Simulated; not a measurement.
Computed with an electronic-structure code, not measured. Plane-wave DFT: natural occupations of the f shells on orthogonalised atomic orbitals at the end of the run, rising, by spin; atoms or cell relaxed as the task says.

```
cell
1.0
    -5.3561   -5.3561    5.3561
     5.3561    5.3561    5.3561
    -5.3561    5.3561   -5.3561
Gd Zn S
1 15 16
Direct
  0.2500 0.5000 0.2500
  0.5015 0.5000 0.9928
  0.2500 0.7515 0.9928
  0.7500 0.5000 0.7500
  0.5072 0.7572 0.7587
  0.2500 0.0000 0.7500
  0.9928 0.5000 0.5015
  0.7587 0.7572 0.5072
  0.5072 0.0087 0.5072
  0.2500 0.2428 0.5015
  0.9928 0.7515 0.2500
  0.7500 0.0000 0.2500
  0.5015 0.2428 0.2500
  0.9985 0.9913 0.9985
  0.7413 0.2485 0.9985
  0.9985 0.2485 0.7413
  0.9684 0.2184 0.9684
  0.2500 0.2479 0.7513
  0.9979 0.5000 0.7513
  0.5021 0.2534 0.5021
  0.2500 0.5000 0.5316
  0.0034 0.7521 0.5021
  0.7513 0.2479 0.2500
  0.5316 0.5000 0.2500
  0.2500 0.7816 0.2500
  0.9979 0.0013 0.2500
  0.7513 0.5000 0.9979
  0.5021 0.7521 0.0034
  0.2500 0.0013 0.9979
  0.7487 0.7466 0.7487
  0.4966 0.9987 0.7487
  0.7487 0.9987 0.4966
```

Starting moments (μB): Gd 7; others 0.

| quantity | value |
| --- | --- |
| cell charge | 1 e |
| spin | collinear |
| scf start | atoms |
| lower state search | off |
| functional | PBEsol |
| wave cutoff | 420 eV |
| k mesh | 2, 2, 2 |
| k shift | 0.5, 0.5, 0.5 mesh steps |
| gaussian smearing | 0.02 eV |
| task | relax atoms |

Question: How are the f shells occupied at the end?

Answer: 

| shell atom | shell element | shell spin | shell occupation 1 (e) | shell occupation 2 (e) | shell occupation 3 (e) | shell occupation 4 (e) | shell occupation 5 (e) | shell occupation 6 (e) | shell occupation 7 (e) |
| --- | --- | --- | --- | --- | --- | --- | --- | --- | --- |
| 1 | Gd | up | 1 | 1 | 1 | 1 | 1 | 1 | 1 |
| 1 | Gd | down | 0.01 | 0.01 | 0.01 | 0.02 | 0.02 | 0.02 | 0.03 |

Caveats: Gd without a U keeps its half-filled shell, but its 4f levels lie too near the Fermi level; occupations loosely converged; open f or d shells may hold a state above the lowest; the supercell is small.

Time and hardware: 5 timed runs behind this took 0.74 to 57 s of wall time each (median 4.9 s), on 8 threads of Arm Neoverse V1. Of these: PBEsol cell relaxation (2 atoms), 1.6 s; PBEsol single point (32 atoms), 4.9 s; PBEsol phonon run, 5 s; PBEsol relaxation (32 atoms), 57 s. Launch command: `dft run input.yaml --threads 8 --pin off --max-ram 16384MiB --backend cpu --events-out ev --progress --plain --runs-dir out`. The times give a sense of scale, and aren't a controlled comparison. The hosts were shared with other jobs. The program was a development build.
